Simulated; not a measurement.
CdS (Hawleyite): equation of state with r2SCAN

CdS (Hawleyite):

```
Cd S
1.0
     0.00000    2.91650    2.91650
     2.91650    0.00000    2.91650
     2.91650    2.91650    0.00000
Cd S
1 1
Direct
  0.00000 0.00000 0.00000
  0.75000 0.75000 0.75000
```

```json
{
 "Program": "unnamed code",
 "Task": "equation of state",
 "Functional": "r2SCAN",
 "Potentials or basis": "all-electron LAPW, scalar-relativistic",
 "Basis error allowed": "0.001 eV/atom",
 "k mesh": "8 × 8 × 8",
 "Occupations": "fermi-dirac, width 0.05 eV",
 "Spin": "no spin polarisation"
}
```

```json
{
  "Equilibrium volume": "25.38 Å³/atom",
  "Bulk modulus": "60 GPa",
  "Pressure derivative of the bulk modulus": "4.5"
}
```

Energy against volume, from the lowest point:
```
volume (Å³/atom)  energy (meV/atom)
          23.319              36.78
          23.815              20.37
          24.312               9.11
          24.808               2.46
          25.304               0.00
          25.800               1.22
          26.296               5.81
```

All runs of the series together: 100 s on 1 thread of Arm Neoverse V1, with other jobs on the host.

Zero-point motion and thermal expansion aren't in these numbers.
